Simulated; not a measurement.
The cell comes from COD entry 1539264, which wasn't checked; take it as a given geometry.

WN: DFT, PBE, all-electron LAPW, scalar-relativistic.

```xyz
2
Lattice="2.8900 0.0000 0.0000 -1.4450 2.5028 0.0000 0.0000 0.0000 2.8300" Properties=species:S:1:pos:R:3 pbc="T T T"
W     0.0000    1.6685    1.4150
N     0.0000    0.0000    0.0000
```

The runs use a Γ-centred 16×16×14 k mesh, Fermi–Dirac smearing of 0.05 eV, basis error target 0.5 meV/atom, no spin polarisation.

Output, results part:

```
SCF 1 converged in 8 iterations: F = -440692.480665 eV  dr2 = 2.82e-9
the search or the solves at the SCF's close seem to have found levels that the self-consistency loop had missed (the run counts 1). By its estimate they hold under 1e-12 electrons; where the run keeps them, the occupations were computed again with them
NSCF: frozen V_eff on 65 k-points
SCF converged after 8 iterations
Free energy (F): -440692.480665 eV
Harris-Foulkes:  -440692.480665 eV  (|F-HF|=6.93e-9)
Internal energy: -440692.472080 eV  (E = F + TS)
E sigma→0 (E₀):  -440692.476372 eV
Entropy (-TS):   -0.008585 eV (-4.292 meV/atom)
Fermi energy:    28.079327 eV
--- Per-component energies (eV) ---
  E_band       = -5090.769926
  E_kinetic    = 493370.779203
  E_xc         = -9021.698711
  E_electrostatic = -925041.552572  (all electrons and nuclei)
  E_smearing   = -0.008585  (= −TS)
  E_closure    = 0.000000  (closes the sum)
  E_atoms      = -440672.531138  (free atoms, spherical and without spin; not in F)
  Σ components = -440692.480665   (vs F -440692.480665, Δ=0.00e0)
  Basis errors (estimates in eV, not in F): energy 1.7e-4 per atom: plane waves 1.5e-4 (8.2e-5 summed), levels above the bands 1.1e-95, relativity 2.3e-8, radial functions 2.3e-5, core shells 3.9e-7; eigenvalues (radial functions only) 2.0e-6; not estimated: angular momenta, meshes, grids; target (lapw.basis_error) 5.0e-4; muffin-tin radii N 0.932 Å, W 1.255 Å
--- Forces (eV/Å), atoms counted from 1 ---
  atom   1  W     -0.00000000    -0.00000000     0.00000000
  atom   2  N      0.00000000     0.00000000     0.00000000
  max |Σ_I F_I| component: 1.27e-16 eV/Å
--- Stress (GPa, compression-positive) ---
        0.250194      -0.000000      -0.000000
        0.000000       0.250194      -0.000000
       -0.000000      -0.000000      14.745141
  P = ⅓ Tr σ = 5.0818 GPa (50.818 kbar)
--- Band table (eV; the first three rows and the last of 240) ---
  k-point 0: bands = ["-391.6271", "-391.5480", "-391.5480", "-351.3842", "-206.6667", "-206.6667", "-206.6542", "-206.5866", "-206.5866", "-47.6538", "-11.8609", "-11.4968", "-11.4968", "-1.8459", "-1.8459", "-1.8430", "-1.8279", "-1.8279", "-1.7612", "-1.7142", "8.4658", "21.6745", "21.6745", "21.7293", "23.6177", "28.9635", "29.5040", "29.5040", "29.7837", "29.7837", "39.8843"]
  k-point 1: bands = ["-391.6271", "-391.5480", "-391.5480", "-351.3842", "-206.6667", "-206.6667", "-206.6542", "-206.5866", "-206.5866", "-47.6516", "-11.9028", "-11.4933", "-11.4933", "-1.8451", "-1.8451", "-1.8445", "-1.8283", "-1.8283", "-1.7611", "-1.7142", "8.5716", "21.4541", "21.7194", "21.7194", "23.8054", "28.7181", "28.7181", "29.1613", "30.3914", "30.3914", "40.1109"]
  k-point 2: bands = ["-391.6271", "-391.5480", "-391.5480", "-351.3842", "-206.6667", "-206.6667", "-206.6542", "-206.5866", "-206.5866", "-47.6456", "-12.0187", "-11.4834", "-11.4834", "-1.8489", "-1.8427", "-1.8427", "-1.8293", "-1.8293", "-1.7608", "-1.7141", "8.8760", "20.7335", "21.8466", "21.8466", "24.3540", "27.7933", "27.7933", "29.6764", "30.7786", "30.7786", "40.7068"]
  k-point 239: bands = ["-391.6271", "-391.5480", "-391.5480", "-351.3842", "-206.6667", "-206.6667", "-206.6542", "-206.5866", "-206.5866", "-47.5413", "-12.4306", "-12.0480", "-11.9343", "-1.8562", "-1.8414", "-1.8394", "-1.8345", "-1.8259", "-1.7500", "-1.7277", "10.7001", "17.9873", "19.6177", "22.4195", "25.6085", "30.3157", "30.6847", "32.5814", "33.7936", "35.6182", "37.7262"]
--- Löwdin populations: 2 sites ---
  site symbol       q [e]
     0      W     73.2236
     1      N      7.6783
  spilling = 0.001212 (of n_electrons = 81.000000)
```

populations.tsv:

```
# site	symbol	l	j	q
# orbitals = lowdin
# n_electrons = 81.000000
# spilling = 0.001212
# projection_atom_W: 1s2 2s2 2p6 3s2 3p6 3d10 4s2 4p6 4d10 4f14 5s2 5p6 5d4 6s2
# projection_atom_N: 1s2 2s2 2p3
0	W	0_1S	-	2.000000
0	W	0_2S	-	1.999983
0	W	0_3S	-	1.999781
0	W	0_4S	-	1.997747
0	W	0_5S	-	1.963239
0	W	0_6S	-	0.541750
0	W	1_2P	-	6.000000
0	W	1_3P	-	5.999999
0	W	1_4P	-	5.999908
0	W	1_5P	-	5.989553
0	W	2_3D	-	10.000000
0	W	2_4D	-	9.999943
0	W	2_5D	-	4.732431
0	W	3_4F	-	13.999286
1	N	0_1S	-	1.996879
1	N	0_2S	-	1.523605
1	N	1_2P	-	4.157766
```

Spin polarisation is left out, and whether a magnetic state lies lower isn't shown here.

Run time: the run behind this (2 atoms in its input) took 2.1 min (wall time) on one thread (processor not recorded). The program was a development build.
